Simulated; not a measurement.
**Rb, one cell by several methods**

```
Rb
1.0
    -2.95451    2.95451    2.73085
     2.95451   -2.95451    2.73085
     2.95451    2.95451   -2.73085
Rb
1
Direct
  0.00000 0.00000 0.00000
```

Structure from Materials Project entry mp-639755 (possibly hypothetical), not relaxed further.

Methods: DFT, r2SCAN, PAW with the program's default frozen-core files, scalar-relativistic; DFT, r2SCAN, all-electron PAW with datasets made for the crystal, scalar-relativistic; DFT, r2SCAN, all-electron LAPW, scalar-relativistic.

For PAW: a Γ-centred 10×10×10 k mesh, Fermi–Dirac smearing of 0.08 eV, cutoff 500 eV, no spin polarisation; the PAW files were made with PBE, and the program remakes their frozen cores for this functional. The crystal-made all-electron datasets (AE datasets) take a cutoff of 180 eV at this cell. LAPW targets a basis error of 0.5 meV/atom. The runs share mesh, smearing and spin set-up. Plane-wave (PAW) pressures include the program's estimate of the Pulay term.

Stress and pressure are positive in compression.

Levels count from the Fermi level.

```tsv
quantity	PAW	AE datasets	LAPW
pressure (GPa)	-0.01	-0.01	-0.01
stress xx (GPa)	-0.03	-0.03	-0.02
stress zz (GPa)	0.03	0.03	0.03
highest filled level at X (eV)	-13.610	-13.607	-13.608
lowest empty level at X (eV)	0.268	0.268	0.269
highest filled level at Z0 (eV)	-13.664	-13.660	-13.661
lowest empty level at Z0 (eV)	1.263	1.264	1.264
```

PAW's pressure differs from the LAPW value by about 0.01 GPa or less. Datasets made for the crystal and LAPW share parts of one code, so their agreement isn't an independent check.

Timing: 3 timed runs behind this needed 9.8 to 29 s of wall time each, on one thread of Intel Xeon Platinum 8259CL (Skylake/Cascade Lake). Launch command: `dft run input.yaml --threads 1 --pin off --max-ram 2048MiB --backend cpu --events-out ev --progress --plain --runs-dir out`. The hosts were shared, and the program was a development build.
